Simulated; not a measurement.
# AgI: response to strain

Aim: deform AgI (zz strain of +3 %) and compute stress, forces and field gradients with LAPW, PAW and all-electron datasets made for the crystal.

Program: an electronic-structure code. Level of theory: DFT LDA, scalar-relativistic. These are calculated values, not measurements.

**1. The starting structure**

The structure is hexagonal, space group P6_3mc (No. 186). Conventional cell: a = 4.580 Å, b = 4.580 Å, c = 7.510 Å, α = 90.00°, β = 90.00°, γ = 120.00°. Ag (site symmetry 3m) is surrounded by 4 I at 2.81 to 2.82 Å. I (site symmetry 3m) is surrounded by 4 Ag at 2.81 to 2.82 Å.

Coordinates:

```
CELL_PARAMETERS angstrom
4.58000 0.00000 0.00000
-2.29000 3.96640 0.00000
0.00000 0.00000 7.51000
ATOMIC_POSITIONS crystal
Ag 0.33333 0.66667 0.00000
Ag 0.66667 0.33333 0.50000
I 0.33333 0.66667 0.37500
I 0.66667 0.33333 0.87500
```

Atoms are numbered in the order of the input: Ag1, Ag2, I3, I4.

**2. After the deformation**

Space group P6_3mc before, P6_3mc after.

**3. All-electron LAPW**

input.yaml

```yaml
crystal:
  lattice:
    - [4.5800015808, 0.0, 0.0]
    - [-2.2900007904, 3.9663977183, 0.0]
    - [0.0, 0.0, 7.7353]
  atoms:
    - { symbol: Ag, position: [0.3333333333, 0.6666666667, 0.0] }
    - { symbol: Ag, position: [0.6666666667, 0.3333333333, 0.5] }
    - { symbol: I, position: [0.3333333333, 0.6666666667, 0.375] }
    - { symbol: I, position: [0.6666666667, 0.3333333333, 0.875] }
kpoints:
  mp_grid: { grid: [8, 8, 4] }
  band_path:
    path:
      - [0.0, 0.0, 0.0]
      - [0.5, 0.0, 0.0]
      - [0.3333333333, 0.3333333333, 0.0]
      - [0.0, 0.0, 0.0]
      - [0.0, 0.0, 0.5]
      - [0.5, 0.0, 0.5]
      - [0.3333333333, 0.3333333333, 0.5]
      - [0.0, 0.0, 0.5]
      - [0.5, 0.0, 0.5]
    npoints: 5
scf:
  occupations: { method: fermi_dirac, width: 0.01 }
hamiltonian:
  xc: lda
  pseudopotentials: { kind: all_electron, lapw: { basis_error: 0.0005 } }
output:
  forces: true
  stress: true
  eigenvalues: true
```

Started as:

```
dft run input.yaml --threads 1 --pin off --max-ram 6144MiB --backend cpu --events-out ev --progress --plain --runs-dir out
```

Standard output (excerpt; [...] marks lines left out):

```text
LAPW: plane waves up to 8.378 Å⁻¹, error target 5.0e-4 eV per atom; small_component_spin mean_spin; Ag in spheres of 1.422 Å, 19 of its electrons in bands, Dirac shells []; I in spheres of 1.393 Å, 25 of its electrons in bands, Dirac shells []
[...]
Pseudopotentials: kind: all_electron
Pseudopotential: Ag, LAPW, valence charge 19, Koelling and Harmon's equation, gaussian nucleus
Pseudopotential: I, LAPW, valence charge 25, Koelling and Harmon's equation, gaussian nucleus
Functional definition: SPW92
[...]
Crystal: 4 atoms, lattice volume = 140.520 Å³
Basis set: ecut = 267.4481613678035 eV, 1353 PW (Γ), exchange–correlation at level 2
Bands: 53, of which v1, the nominal top of the filled ones, is band 44 counted from 1 (43 counted from 0)
Symmetry: 12 space group operations
Space group: P63mc (ITA 186), of the structure as read, at distance tolerance 5.2e-5 Å
k-points: 30 of 256 (time reversal used)
[...]
SCF iter   1: F=—  HF=-676018.750308 eV  |F-HF|=—  |Δ(HF+E_count)|=         —  Δρ=1.06e-2  dr2=2.06e-1  ethr=2.30e-4  ⟨swp⟩=3.0  Hψ=10609  notcnv=0
[...]
the basis was enlarged: its passes take 155.8 KiB over the memory plan, 1 of 1 planned eigensolver slots
[...]
SCF iter   9: F=-676018.550439 eV  HF=-676018.550439 eV  |F-HF|=1.48e-8  |Δ(HF+E_count)|=   1.82e-7  Δρ=3.33e-6  dr2=3.20e-8  ethr=2.96e-10  ⟨swp⟩=3.0  Hψ=4671  notcnv=0
[...]
NSCF: frozen V_eff on 41 k-points
SCF converged after 9 iterations
Free energy (F): -676018.550439 eV
[...]
E sigma→0 (E₀):  -676018.550439 eV
Fermi energy:    7.943750 eV
[...]
--- Forces (eV/Å), atoms counted from 1 ---
  atom   1  Ag     0.00000000     0.00000000     0.07336499
  atom   2  Ag     0.00000000    -0.00000000     0.07336499
  atom   3  I     -0.00000000     0.00000000    -0.07336128
  atom   4  I      0.00000000    -0.00000000    -0.07336128
[...]
--- Stress (GPa, compression-positive) ---
       -2.516395       0.000000      -0.000000
        0.000000      -2.516395       0.000000
       -0.000000       0.000000      -3.847608
  P = ⅓ Tr σ = -2.9601 GPa (-29.601 kbar)
--- Band table (eV; the first three rows and the last of 30) ---
[...]
```

Wall time 2.3 min (1 thread of Arm Neoverse V1, shared host); peak memory 0.56 GiB.

In short: pressure -2.96 GPa; gap 1.05 eV, direct at Γ; largest force 0.073 eV/Å.

**4. PAW with frozen cores**

input.yaml

```yaml
crystal:
  lattice:
    - [4.5800015808, 0.0, 0.0]
    - [-2.2900007904, 3.9663977183, 0.0]
    - [0.0, 0.0, 7.7353]
  atoms:
    - { symbol: Ag, position: [0.3333333333, 0.6666666667, 0.0] }
    - { symbol: Ag, position: [0.6666666667, 0.3333333333, 0.5] }
    - { symbol: I, position: [0.3333333333, 0.6666666667, 0.375] }
    - { symbol: I, position: [0.6666666667, 0.3333333333, 0.875] }
kpoints:
  mp_grid: { grid: [8, 8, 4] }
scf:
  occupations: { method: fermi_dirac, width: 0.01 }
hamiltonian:
  xc: lda
  pseudopotentials: { kind: paw }
output:
  forces: true
  stress: true
  eigenvalues: true
  efg: { contact_densities: true }
  write_density: true
  write_potential: true
  elf: true
  volumetric_format: npy
```

Started as:

```
dft run input.yaml --threads 1 --pin off --max-ram 6144MiB --backend cpu --events-out ev --progress --plain --runs-dir out
```

Standard output:

```text
Ag, I: output.efg is read without spin–orbit coupling, which moves field gradients at and beside such atoms by some per cent and up to a factor of two; PAW files take it under magnetization.noncollinear and magnetization.spin_orbit
Engine: dft
Pseudopotentials: kind: paw
Pseudopotential: Ag, paw, valence charge 19, recommended cutoff 420 eV (normal)
Pseudopotential: I, paw, valence charge 17, recommended cutoff 420 eV (normal)
[... 1 set-up line as earlier in the session ...]
  exchange = slater_x
  correlation = pw_c
Crystal: 4 atoms, lattice volume = 140.520 Å³
Basis set: ecut = 420 eV, 2767 PW (Γ)
Bands: 44, of which v1, the nominal top of the filled ones, is band 36 counted from 1 (35 counted from 0)
[... 2 set-up lines as earlier in the session ...]
k-points: 30 of 256 (time reversal used)
Non-local potential: Ag, projectors of the file, l = 0: 3, l = 1: 2, l = 2: 2, l = 3: 1
Non-local potential: I, projectors of the file, l = 0: 2, l = 1: 2, l = 2: 2, l = 3: 2
PAW form: soft (Blöchl's): semilocal exchange-correlation on the pseudo side does not see the compensation charge
PAW frozen core: Ag, regenerated for the run's functional, and the local potential with it (the file was generated under x = pbe(κ = 0.804, μ = 0.2195149727645171), c = pbe(β = 0.06672455060314922))
PAW frozen core: I, regenerated for the run's functional, and the local potential with it (the file was generated under x = pbe(κ = 0.804, μ = 0.2195149727645171), c = pbe(β = 0.06672455060314922))
PAW one-centre angular grid: Ag, 590 points (default); XC on 64 Gauss nodes
PAW one-centre angular grid: I, 590 points (default); XC on 64 Gauss nodes
Initial density: superposition of atomic densities (neutral atoms: chi_scale 0, normalization atom), corrected by the library's trained network
Initial wavefunctions: pseudopotential atomic-orbital guess
Functional: x = slater, c = lda
SCF iter   1: F=—  HF=-29628.489747 eV  |F-HF|=—  |Δ(HF+E_count)|=         —  Δρ=7.27e-3  dr2=5.91e-2  ethr=1.77e-3  ⟨swp⟩=8.0  Hψ=5783  notcnv=0
preconditioner: auto → Resta (q_TF=auto, 2.441 Å⁻¹)  ε∞=5.1  [insulator: Δε(μ)=0.969 eV  Ē_g=9.332 eV  σ=0.010 eV  W_gap=1.00  n_scr=36 (ndim 8)  ℏωp=18.8 eV  f_vac=0.228  D(μ)=0.00/eV (n_scr^D=0)  ε∞_Penn≈5.1]
SCF iter   2: F=—  HF=-29628.474528 eV  |F-HF|=—  |Δ(HF+E_count)|=   1.52e-2  Δρ=2.86e-3  dr2=8.13e-3  ethr=8.20e-5  ⟨swp⟩=2.2  Hψ=2201  notcnv=0  defer=92
SCF iter   3: F=—  HF=-29628.472985 eV  |F-HF|=—  |Δ(HF+E_count)|=   1.54e-3  Δρ=1.24e-3  dr2=2.01e-3  ethr=1.13e-5  ⟨swp⟩=2.2  Hψ=1438  notcnv=0  defer=92
SCF iter   4: F=—  HF=-29628.472787 eV  |F-HF|=—  |Δ(HF+E_count)|=   1.98e-4  Δρ=2.16e-4  dr2=8.77e-5  ethr=2.79e-6  ⟨swp⟩=2.0  Hψ=1829  notcnv=0  defer=92
SCF iter   5: F=—  HF=-29628.472859 eV  |F-HF|=—  |Δ(HF+E_count)|=   7.22e-5  Δρ=6.75e-5  dr2=1.21e-5  ethr=1.22e-7  ⟨swp⟩=1.7  Hψ=1434  notcnv=0  defer=92
SCF iter   6: F=—  HF=-29628.472867 eV  |F-HF|=—  |Δ(HF+E_count)|=   7.59e-6  Δρ=1.71e-5  dr2=6.92e-7  ethr=1.68e-8  ⟨swp⟩=2.0  Hψ=1724  notcnv=0  defer=92
SCF iter   7: F=-29628.472867 eV  HF=-29628.472867 eV  |F-HF|=8.39e-9  |Δ(HF+E_count)|=   5.95e-7  Δρ=5.85e-6  dr2=5.48e-8  ethr=1.39e-10  ⟨swp⟩=15.9  Hψ=10148  notcnv=0
SCF 1 converged in 7 iterations: F = -29628.472867 eV  dr2 = 5.48e-8
SCF converged after 7 iterations
Free energy (F): -29628.472867 eV
Harris-Foulkes:  -29628.472867 eV  (|F-HF|=8.39e-9)
Internal energy: -29628.472867 eV  (E = F + TS)
E sigma→0 (E₀):  -29628.472867 eV
Fermi energy:    6.669365 eV
--- Per-component energies (eV) ---
  E_band       = -1601.812354
  E_kinetic    = 1434.505581
  E_local      = -11171.857130  (includes V_loc(G=0)·N_el)
  E_nonlocal   = 6.943796
  E_hartree    = 5262.024020
  E_xc         = -617.977499
  E_vxc        = -721.399069  (∫ρ·V_xc dr)
  E_paw        = -16865.831806  (= ΣΔE_a)
  E_vpaw       = -1674.032050  (= ΣTr[D̂ρ^β])
  E_aug_tail   = 0.000611  (compensation charges beyond the density's cutoff)
  E_ewald      = -7679.292485
  E_core_change = 3.012045  (= ΣΔE_core)
  E_smearing   = -0.000000  (= −TS)
  E_closure    = -0.000000  (closes the sum)
  Σ components = -29628.472867   (vs F -29628.472867, Δ=0.00e0)
--- Forces (eV/Å), atoms counted from 1 ---
  atom   1  Ag     0.00000000    -0.00000000     0.07344142
  atom   2  Ag     0.00000000     0.00000000     0.07344142
  atom   3  I      0.00000000    -0.00000000    -0.07341469
  atom   4  I     -0.00000000     0.00000000    -0.07341469
  max |Σ_I F_I| component: 5.35e-5 eV/Å
--- Stress (GPa, compression-positive) ---
       -2.521232       0.000000      -0.000000
        0.000000      -2.521232       0.000000
       -0.000000       0.000000      -3.853168
  P = ⅓ Tr σ = -2.9652 GPa (-29.652 kbar)
--- PAW observables at the nuclei: V_zz in 10²¹ V/m², potentials from the cell's mean, atoms counted from 1 ---
  atom   1  Ag V_zz =    +1.243751   η = 0.0000   by run symmetry: allowed
            electrostatic potential = -7473.329464 V   contact ρ = 944512.415642 e/Å³
  atom   2  Ag V_zz =    +1.243751   η = 0.0000   by run symmetry: allowed
            electrostatic potential = -7473.329464 V   contact ρ = 944512.415642 e/Å³
  atom   3  I  V_zz =    +0.867635   η = 0.0000   by run symmetry: allowed
            electrostatic potential = -8886.892562 V   contact ρ = 1597654.803217 e/Å³
  atom   4  I  V_zz =    +0.867635   η = 0.0000   by run symmetry: allowed
            electrostatic potential = -8886.892562 V   contact ρ = 1597654.803217 e/Å³
--- Band table (eV; the first three rows and the last of 30) ---
  k-point 0: bands = ["-84.2182", "-84.2182", "-47.8001", "-47.8001", "-47.8001", "-47.8001", "-47.7938", "-47.7937", "-38.5745", "-38.5745", "-38.5744", "-38.5744", "-38.5737", "-38.5735", "-38.5709", "-38.5709", "-38.5708", "-38.5708", "-6.6647", "-6.4164", "2.0097", "2.0097", "2.0514", "2.0796", "2.1301", "2.1301", "3.0729", "3.0729", "3.1568", "3.1568", "3.2536", "5.5132", "5.5132", "5.9792", "6.1418", "6.1418", "7.1900", "8.6589", "11.7138", "11.9079", "11.9079", "12.7513", "12.7513", "12.9335"]
  k-point 1: bands = ["-84.2182", "-84.2182", "-47.8001", "-47.8001", "-47.8001", "-47.8001", "-47.7938", "-47.7938", "-38.5745", "-38.5745", "-38.5744", "-38.5744", "-38.5737", "-38.5736", "-38.5709", "-38.5709", "-38.5708", "-38.5708", "-6.6297", "-6.4542", "2.0130", "2.0191", "2.0240", "2.0240", "2.1087", "2.1087", "3.0877", "3.0877", "3.1474", "3.1474", "3.5958", "5.3137", "5.6007", "5.6007", "6.0445", "6.0445", "7.8653", "8.6787", "11.4196", "11.9790", "11.9790", "12.3440", "12.5547", "12.5547"]
  k-point 2: bands = ["-84.2182", "-84.2182", "-47.8001", "-47.8001", "-47.8001", "-47.8001", "-47.7938", "-47.7938", "-38.5744", "-38.5744", "-38.5744", "-38.5744", "-38.5737", "-38.5737", "-38.5708", "-38.5708", "-38.5708", "-38.5708", "-6.5433", "-6.5433", "1.9759", "1.9759", "2.0628", "2.0628", "2.0628", "2.0628", "3.1202", "3.1202", "3.1202", "3.1202", "4.3740", "4.3740", "5.8177", "5.8177", "5.8177", "5.8177", "8.5536", "8.5536", "11.4744", "11.4744", "12.2108", "12.2108", "12.2108", "12.2108"]
  k-point 29: bands = ["-84.2182", "-84.2182", "-47.8002", "-47.8002", "-47.8001", "-47.8001", "-47.7938", "-47.7938", "-38.5746", "-38.5746", "-38.5745", "-38.5745", "-38.5736", "-38.5736", "-38.5708", "-38.5708", "-38.5708", "-38.5708", "-6.3205", "-6.3205", "1.9919", "1.9919", "2.1842", "2.1842", "2.4332", "2.4332", "3.0670", "3.0670", "3.2685", "3.2685", "3.3956", "3.3956", "4.3151", "4.3151", "4.9444", "4.9444", "9.7242", "9.7242", "11.5262", "11.5262", "12.0025", "12.0025", "13.9090", "13.9090"]
```

Wall time 25 s (1 thread of Arm Neoverse V1, shared host); peak memory 0.46 GiB.

Result: pressure -2.97 GPa; gap on the k mesh 1.05 eV; largest force 0.073 eV/Å; Vzz Ag1 1.24 (η = 0.00), I3 0.87 (η = 0.00) (10²¹ V/m²).

Density in a lattice plane of the grid's cell (edges 4.58 and 7.74 Å, at 0.333 of the third edge), which holds Ag and I.

Values in e/Å³, 12 rows by 8 columns:
```
 0.17  0.11  0.11  0.27  1.22 10.62  6.77  0.69
 0.13  0.05  0.06  0.23  1.22 10.61  6.81  0.66
 0.06  0.02  0.02  0.10  0.36  0.74  0.63  0.24
 0.03  0.01  0.02  0.05  0.14  0.26  0.23  0.10
 0.06  0.03  0.04  0.09  0.71  4.07  2.80  0.31
 0.13  0.10  0.11  0.19  2.71 16.95 11.91  0.83
 0.17  0.22  0.21  0.18  0.72  4.06  2.81  0.34
 0.13  0.21  0.19  0.11  0.10  0.15  0.14  0.09
 0.06  0.09  0.08  0.05  0.03  0.03  0.02  0.03
 0.03  0.04  0.04  0.03  0.02  0.02  0.02  0.02
 0.06  0.08  0.08  0.06  0.07  0.09  0.09  0.06
 0.13  0.15  0.14  0.15  0.35  0.68  0.59  0.26
```
Columns run along the first of these edges and rows up along the second, over one cell in 8 and 12 even steps from the bottom left corner. Atoms in the plane (fractional): Ag at (0.67, 0.50), I at (0.67, 0.88).

ELF in the same plane.

Ten even steps from '0' (0.01) to '9' (0.82):
```
31112487655787
41112687322578
52013787322578
51002687655788
30001478888886
10000134555542
00000011111111
10000112454321
11221124687632
23553125799742
36775224687631
47886312455322
57887421222212
57776421111112
35554210000001
11221000000000
00110000000000
11111012344311
11221136788752
11211268777885
```
Columns run along the first of these edges and rows up along the second, over one cell in 14 and 20 even steps from the bottom left corner. Atoms in the plane (fractional): Ag at (0.67, 0.50), I at (0.67, 0.88).

Both are smooth fields of the valence electrons: close to the nuclei they are not physical.

Maxima of ELF outside the ion cores: 0.71 beside I, off the lines to its neighbours, 1.3 Å from I.

[end of part 1 of 2]
